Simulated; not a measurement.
# Gradients around a point defect in CdSe with Cs replacing Cd

Defect: Cs replacing Cd, cell charge -1, 32 atoms; a supercell of CdSe (wurtzite type, P6_3mc) built from an entry of the Crystallography Open Database (COD), with the ions relaxed around the defect (PBE).

Space group P3m1 (No. 156); a = 8.6000, c = 14.0400 Å, γ = 120.00°.

| site | Wyckoff | site symmetry | x | y | z |
| --- | --- | --- | --- | --- | --- |
| Cs | 1a | 3m. | 0.0000 | 0.0000 | 0.0623 |
| Cd2 | 1a | 3m. | 0.0000 | 0.0000 | 0.4808 |
| Cd3 | 3d | .m. | 0.0239 | 0.5119 | 0.9834 |
| Cd4 | 3d | .m. | 0.9798 | 0.4899 | 0.5060 |
| Cd9 | 3d | .m. | 0.1778 | 0.8222 | 0.2651 |
| Cd10 | 3d | .m. | 0.1660 | 0.8340 | 0.7362 |
| Cd15 | 1c | 3m. | 0.6667 | 0.3333 | 0.2292 |
| Cd16 | 1c | 3m. | 0.6667 | 0.3333 | 0.7735 |
| Se17 | 1a | 3m. | 0.0000 | 0.0000 | 0.2831 |
| Se18 | 1a | 3m. | 0.0000 | 0.0000 | 0.6721 |
| Se19 | 3d | .m. | 0.0094 | 0.5047 | 0.1787 |
| Se20 | 3d | .m. | 0.9843 | 0.4922 | 0.6907 |
| Se25 | 3d | .m. | 0.1772 | 0.8228 | 0.4525 |
| Se26 | 3d | .m. | 0.1643 | 0.8357 | 0.9206 |
| Se31 | 1c | 3m. | 0.6667 | 0.3333 | 0.4211 |
| Se32 | 1c | 3m. | 0.6667 | 0.3333 | 0.9583 |

One atom of each set is listed.

Computed with an electronic-structure code: DFT, PBE, plane waves and PAW, scalar-relativistic, 420 eV cutoff, Γ-centred 3×3×2 k-points, Fermi–Dirac smearing 0.01 eV, cell charge -1.

Conventions: |V_zz| ≥ |V_yy| ≥ |V_xx|, η = (V_xx − V_yy)/V_zz, C_Q = eQV_zz/h.

Moments used: Q(133Cs) = -3.430 mb. A dash for C_Q marks nuclei without such a moment.

The last gradient column comes from a run on the pure host: its own cell of 4 atoms at the same lattice, PBE, 9×9×5 k-points, ions relaxed with PBE. Small differences can come from the two k-meshes.

Question: What gradients do the nuclei at and around the defect feel?

Answer: The run is not spin-polarised.

| site | atoms alike | distance (Å) | V_zz (10²¹ V/m²) | η | C_Q (MHz) | V_zz (η) in the pure host |
| --- | --- | --- | --- | --- | --- | --- |
| Cs | 1 | 0.00 | -15.96 | 0.00 | 1.32 | Cd 0.079 (0.00) |
| Se17 | 1 | 3.10 | -17.25 | 0.00 | – | 0.29 (0.00) |
| Se26 | 3 | 3.15 | -19.12 | 0.08 | – | 0.29 (0.00) |
| Cd9 | 3 | 3.89 | -5.45 | 0.40 | – | 0.079 (0.00) |
| Cd3 | 3 | 4.44 | 9.26 | 0.62 | – | 0.079 (0.00) |
| Se19 | 3 | 4.60 | 2.94 | 0.46 | – | 0.29 (0.00) |
| Se32 | 1 | 5.18 | 1.93 | 0.00 | – | 0.29 (0.00) |
| Cd10 | 3 | 5.20 | 2.42 | 0.68 | – | 0.079 (0.00) |
| Se18 | 1 | 5.48 | -3.01 | 0.00 | – | 0.29 (0.00) |
| Se31 | 1 | 7.07 | 3.30 | 0.00 | – | 0.29 (0.00) |
| Cd4 | 3 | 7.57 | 2.28 | 0.51 | – | 0.079 (0.00) |

The nearest sites are listed, then the nearest (where missing) and the farthest of each element: 11 of 16 sites, with |V_zz| up to 8.00 on the others.

Against the pure host, among the host's own atoms, the gradient tensor moves most on Se26 at 3.15 Å, by 19.07 along its most changed direction (V_zz from 0.29 to -19.12, now along another axis); on Cd4, the farthest listed (7.57 Å), it moves by 2.32. On Se26, Se19, Cd10 and Cd4 the largest value lies along another axis than in the host, so the two V_zz can't be compared directly. On Se17 and Se18 the defect's part outweighs the host's, and V_zz turns sign along the same axis.

The impurity has 4 Se at 3.10–3.15 Å. It stands 0.9 Å off the host's site.

The defect repeats with the cell of 32 atoms, so it feels its images. Cd3, Se19, Se32, Se31 and Cd4 lie about as near to a second image as to the first, so V_zz and η there (zeros too) aren't those beside a lone defect. The relaxation keeps the site symmetry 3m of the start, so the impurity can move only along its axis; a start off the site could end lower. A uniform background compensates the cell's charge. Without spin–orbit coupling (the program notes it for Cd and Cs) the gradients can shift by some per cent, and by up to a factor of two as the program warns.

Of two timed runs behind this (inputs of 4 to 32 atoms), the shorter needed 80 s of wall time and the longer 5 min, on 1 to 4 threads of Arm Neoverse N1 or Intel Xeon 6975P-C (Granite Rapids). Launch command of the longer: `dft run input.yaml --threads 4 --pin off --max-ram 8192MiB --backend cpu --events-out ev --progress --plain --runs-dir out`. The machines were shared, so the times are rough. The program was a development build.
